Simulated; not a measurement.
# CuO (P1): further runs, part 3 of 3

The steps go on from the part before.

### Step 7. Band structure, PBE+U

Input file input.yaml:

```yaml
crystal:
  lattice:
    - [2.30557528, -1.72961264, 0.07280659]
    - [2.31575566, 1.7435441, 0.04814864]
    - [-0.70809278, -0.03896755, 5.12906913]
  atoms:
    - { symbol: Cu, position: [0.01425322, 0.47964541, 0.06043223] }
    - { symbol: Cu, position: [0.47087971, 0.15406821, 0.47412017] }
    - { symbol: O, position: [0.56926815, 0.29603286, 0.26394272] }
    - { symbol: O, position: [0.44559892, 0.57025351, 0.70150487] }
hamiltonian:
  xc: pbe
  pseudopotentials: { kind: paw }
  hubbard: { sites: [{ species: Cu, l: d, u_eff: 8.0 }] }
kpoints:
  mp_grid: { grid: [10, 10, 5] }
  band_path:
    path:
      - [[0.0, 0.0, 0.5], [0.0, 0.0, 0.0], [-0.5, 0.0, 0.0]]
      - [[-0.5, 0.0, 0.5], [0.0, 0.0, 0.0], [0.0, -0.5, 0.0]]
      - [[0.0, -0.5, 0.5], [0.0, 0.0, 0.0], [-0.5, -0.5, 0.0]]
      - [[-0.5, -0.5, 0.5], [0.0, 0.0, 0.0]]
    npoints: 14
scf:
  occupations: { method: fermi_dirac, width: 0.05 }
  n_extra_bands: 10
output:
  forces: true
  stress: true
  eigenvalues: true
  fatbands: false
```

Potentials or basis: built-in PAW.

Run with:

```console
dft run input.yaml --threads 2 --pin off --max-ram 5632MiB --backend cpu --events-out ev --progress --plain --runs-dir out
```

Log:

```text
Warning: RAYON_NUM_THREADS=2 ignored (pool sized by the plan → 2); use --threads N
Cu: projections on atomic orbitals take those of the free atom [Ne] 3s2 3p6 3d10 4s1, of charge +0.00 (hamiltonian.pseudopotentials.projection_atoms); the dataset's partial waves leave at most 2.0e-6 of an orbital's norm unspanned inside its sphere
O: projections on atomic orbitals take those of the free atom [He] 2s2 2p4, of charge +0.00 (hamiltonian.pseudopotentials.projection_atoms); the dataset's partial waves leave at most 1.9e-8 of an orbital's norm unspanned inside its sphere
scf.n_extra_bands = 10 over 25 filled bands (N_el = 50.0): the run solves 35 bands
Engine: dft, x86_64-unknown-linux-gnu
Pseudopotentials: kind: paw
Pseudopotential: Cu, paw, valence charge 19, recommended cutoff 420 eV (normal), Cu.paw
Pseudopotential: O, paw, valence charge 6, recommended cutoff 420 eV (normal), O.paw
Functional definition: PBE
  parameter kappa = 0.804
  parameter beta = 0.06672455060314922
  exchange = pbe_x(kappa = kappa, mu = beta*pi^2/3)
  correlation = pbe_c(beta = beta)
Crystal: 4 atoms, lattice volume = 41.309 Å³
Basis set: ecut = 420 eV, 817 PW (Γ), exchange–correlation on 40×40×72 points (8 copies of the dense FFT grid, shifted against one another)
Bands: 35, of which v1, the nominal top of the filled ones, is band 25 counted from 1 (24 counted from 0)
Symmetry: 1 space group operations
Space group: P1 (ITA 1), of the structure as read, at distance tolerance 3.5e-5 Å
k-points: 252 of 500 (time reversal used)
Non-local potential: Cu, projectors of the file, l = 0: 3, l = 1: 2, l = 2: 3, l = 3: 1
Non-local potential: O, projectors of the file, l = 0: 2, l = 1: 2, l = 2: 1
PAW form: soft (Blöchl's): semilocal exchange-correlation on the pseudo side does not see the compensation charge
PAW one-centre angular grid: Cu, 590 points (default); XC on 64 Gauss nodes
PAW one-centre angular grid: O, 110 points (default); XC on 64 Gauss nodes
Initial density: superposition of atomic densities (chi_scale 0.1, normalization cell, long waves of neutral atoms under a Hubbard term (reshape's long-wave potential 0.16 eV rms, cloud 1.98 Å wide))
Initial wavefunctions: pseudopotential atomic-orbital guess
[... 15 lines left out ...]
SCF iter  13: F=-14369.254569 eV  HF=-14369.254569 eV  |F-HF|=4.07e-8  |Δ(HF+E_count)|=   9.73e-8  Δρ=1.50e-5  dr2=6.67e-8  ethr=2.00e-10  ⟨swp⟩=8.2  Hψ=43301  notcnv=0
SCF 1 converged in 13 iterations: F = -14369.254569 eV  dr2 = 6.67e-8
NSCF: frozen V_eff on 102 k-points
SCF converged after 13 iterations
Free energy (F): -14369.254569 eV
Harris-Foulkes:  -14369.254569 eV  (|F-HF|=4.07e-8)
Internal energy: -14369.245604 eV  (E = F + TS)
E sigma→0 (E₀):  -14369.250087 eV
Entropy (-TS):   -0.008965 eV (-2.241 meV/atom)
Fermi energy:    11.414742 eV
--- Per-component energies (eV) ---
  E_band       = -952.188090
  E_kinetic    = 959.431289
  E_local      = -10582.923634  (includes V_loc(G=0)·N_el)
  E_nonlocal   = 913.211008
  E_hartree    = 4626.811301
  E_xc         = -325.061888
  E_vxc        = -417.382744  (∫ρ·V_xc dr)
  E_hubbard    = 2.981854  (on-site DFT+U / exact-exchange correction)
  E_vhub       = -70.329405  (the Hubbard potential's part of the band-sum identity)
  E_paw        = -3661.325586  (= ΣΔE_a)
  E_vpaw       = -1007.812562  (= ΣTr[D̂ρ^β])
  E_aug_tail   = 0.005479  (compensation charges beyond the density's cutoff)
  E_ewald      = -6302.375426
  E_smearing   = -0.008965  (= −TS)
  E_closure    = -0.000000  (closes the sum)
  Σ components = -14369.254569   (vs F -14369.254569, Δ=0.00e0)
--- Forces (eV/Å), atoms counted from 1 ---
  atom   1  Cu     0.14877327     1.60803787    -3.56089845
  atom   2  Cu   -27.54709889    -7.42404510    32.27558656
  atom   3  O     23.60601246     2.12521193   -34.11699468
  atom   4  O      3.79246552     3.69087445     5.40220435
  max |Σ_I F_I| component: 1.52e-4 eV/Å
--- Stress (GPa, compression-positive) ---
       94.549124       7.861175     -80.763671
        7.861175      30.816917      -1.839228
      -80.763671      -1.839223     179.859132
  P = ⅓ Tr σ = 101.7417 GPa (1017.417 kbar)
--- Band table (eV; the first three rows and the last of 252) ---
  k-point 0: bands = ["-102.5678", "-98.5120", "-61.1564", "-59.8787", "-59.0920", "-56.0077", "-55.9441", "-55.9023", "-10.4597", "-7.1415", "0.6676", "1.1798", "1.4729", "3.5612", "4.0139", "5.1465", "6.1077", "6.4625", "7.2592", "7.3407", "7.8495", "9.2471", "9.5997", "11.0579", "11.5481", "11.8675", "13.3846", "18.5630", "18.8978", "24.7882", "27.1168", "28.3856", "28.8421", "30.0588", "30.4874"]
  k-point 1: bands = ["-102.5676", "-98.5117", "-61.1564", "-59.8787", "-59.0920", "-56.0077", "-55.9441", "-55.9023", "-10.4470", "-7.1658", "0.6516", "1.1778", "1.4617", "3.5684", "4.0128", "5.3102", "6.1394", "6.4304", "7.2644", "7.3309", "7.8618", "9.1017", "9.7577", "10.8914", "11.4874", "11.6742", "13.8541", "17.1530", "20.5143", "24.6610", "26.9358", "27.4897", "28.8480", "30.0671", "30.4777"]
  k-point 2: bands = ["-102.5672", "-98.5113", "-61.1564", "-59.8787", "-59.0920", "-56.0077", "-55.9441", "-55.9023", "-10.4256", "-7.2051", "0.6261", "1.1752", "1.4426", "3.5788", "4.0111", "5.6105", "6.1690", "6.4006", "7.2623", "7.3368", "7.8963", "8.7818", "10.0527", "10.6587", "11.2377", "11.6376", "14.6113", "15.9806", "22.2062", "24.4041", "25.5386", "27.4887", "28.5009", "30.0800", "30.2802"]
  k-point 251: bands = ["-102.5663", "-98.5099", "-61.1595", "-59.8884", "-59.1011", "-56.0195", "-55.9549", "-55.9037", "-9.9956", "-6.6101", "0.7065", "1.0571", "2.0499", "3.1116", "4.2000", "5.5328", "6.2452", "6.5274", "7.2246", "7.7156", "7.9209", "8.5608", "8.8032", "9.4702", "10.1486", "12.0347", "16.8884", "18.2654", "20.0567", "21.1723", "22.5659", "25.1378", "25.8543", "27.5148", "29.3028"]
Occupation matrices written to <dir>
```

Run time: 40 s. Hardware: 2 threads of Intel Xeon Platinum 8259CL at 2.50GHz (Skylake/Cascade Lake), shared host; peak memory 0.73 GiB.

What came out:

- Free energy: -14369.2546 eV
- Pressure: 101.7 GPa
- Largest force: 43.078 eV/Å
- Band gap on the k mesh: none (metal or under the smearing width)

Forces in eV/Å, atoms in the order of the input:
```
Cu    0.149   1.608  -3.561
Cu  -27.547  -7.424  32.276
O    23.606   2.125 -34.117
O     3.792   3.691   5.402
```

Stress tensor (GPa, compression positive):
```
 94.55   7.86 -80.76
  7.86  30.82  -1.84
-80.76  -1.84 179.86
```

Levels at the corners of the path, in eV from the Fermi level:
```
point  band 21  band 22  band 23  band 24  band 25  band 26  band 27  band 28  band 29  band 30
    X    -3.51    -2.70    -1.32    -0.75    -0.26     0.23     3.39     4.32    11.18    12.89
    Γ    -3.57    -2.17    -1.82    -0.36     0.13     0.45     1.97     7.15     7.48    13.37
    Y    -3.64    -3.01    -2.65    -1.88    -0.04     0.79     5.06     6.48     7.03    10.76
    L    -3.79    -2.75    -2.45    -1.18    -0.79     0.27     5.75     6.41     7.67     9.01
    Γ    -3.57    -2.17    -1.82    -0.36     0.13     0.45     1.97     7.15     7.48    13.37
    Z    -3.87    -3.20    -2.43    -1.23    -0.14     0.53     5.60     6.50     7.63    10.09
    N    -3.57    -3.15    -2.62    -1.03    -0.37     0.73     5.25     6.42     7.93     8.93
    Γ    -3.57    -2.17    -1.82    -0.36     0.13     0.45     1.97     7.15     7.48    13.37
    M    -3.56    -3.21    -2.57    -1.94    -1.63     1.18     4.75     7.60     8.73    10.07
    R    -3.46    -2.86    -2.61    -1.90    -1.24     0.55     5.61     6.68     8.71     9.71
    Γ    -3.57    -2.17    -1.82    -0.36     0.13     0.45     1.97     7.15     7.48    13.37
```

Eigenvalues of the final occupation matrices:
| site | spin | trace | eigenvalues |
| --- | --- | --- | --- |
| site 1 | 1 | 4.91 | 0.96 0.98 0.99 0.99 1.00 |
| site 2 | 1 | 4.63 | 0.71 0.95 0.98 0.99 1.00 |

Caveat: the cell as given lies far from equilibrium; the pressure holds a Pulay correction of +0.9 GPa for the finite cutoff; the run has no spin polarisation; U without spin polarisation on a metal has little footing; forces of over 1 eV/Å show positions far from the minimum, so gaps and moduli don't describe the material at rest.

### Step 8. Overview

| U | gap on the mesh (eV) | pressure (GPa) | largest force (eV/Å) |
| --- | --- | --- | --- |
| Cu d U = 2 eV | none | 98.1 | 42.31 |
| Cu d U = 3 eV | none | 98.6 | 42.45 |
| Cu d U = 4 eV | none | 99.2 | 42.59 |
| Cu d U = 5 eV | none | 99.8 | 42.72 |
| Cu d U = 6 eV | none | 100.4 | 42.84 |
| Cu d U = 8 eV | none | 101.7 | 43.08 |

Alike in all rows: task band structure; level PBE+U; potentials or basis built-in PAW; no spin polarisation; cell all atoms moved at random, sigma 0.25 Å a component, cell strained at random, sigma 0.03; k mesh 10 × 10 × 5; cutoff (eV) 420; smearing fermi-dirac 0.05 eV.

Caveats: the cell as given lies far from equilibrium; the run has no spin polarisation; U without spin polarisation on a metal has little footing; forces of over 1 eV/Å show positions far from the minimum, so gaps and moduli don't describe the material at rest.

Absolute energies hang on the potentials; compare differences alone.
